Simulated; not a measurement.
The system is MgSe.

```
CELL_PARAMETERS angstrom
0.00000 2.72550 2.72550
2.72550 0.00000 2.72550
2.72550 2.72550 0.00000
ATOMIC_POSITIONS crystal
Se 0.50000 0.50000 0.50000
Mg 0.00000 0.00000 0.00000
```

Base run:

| Quantity | Value |
| --- | --- |
| Program | unnamed code |
| Functional | PBE |
| Potentials or basis | all-electron LAPW, scalar-relativistic |
| Cutoff | 174 eV |
| Density cutoff | 694 eV |
| Basis error allowed | 0.002 eV/atom |
| k mesh | 5 × 5 × 5 |
| Occupations | fermi-dirac, width 0.02 eV |
| Spin | no spin polarisation |

Its results: band gap on the k mesh 2.22 eV, indirect (least direct gap 2.60 eV); pressure 2.1 GPa.

Problem. The run is repeated on the same cell with these changes: k mesh from 5 × 5 × 5 to 3 × 3 × 3. What comes out?

Solution. Band gap on the k mesh 2.56 eV, direct; pressure 3.7 GPa.

Caveats: some runs use coarse meshes; an odd mesh through Γ misses points on the zone boundary, where band edges often lie.

Not every run made on this cell is shown here.

Two timed runs behind this (PBE single point; inputs of 2 atoms) took 1.7 s of wall time each, on one thread of Intel Xeon 6975P-C (Granite Rapids) or Intel Xeon Platinum 8259CL (Skylake/Cascade Lake). The hosts were shared, and the program was a development build.
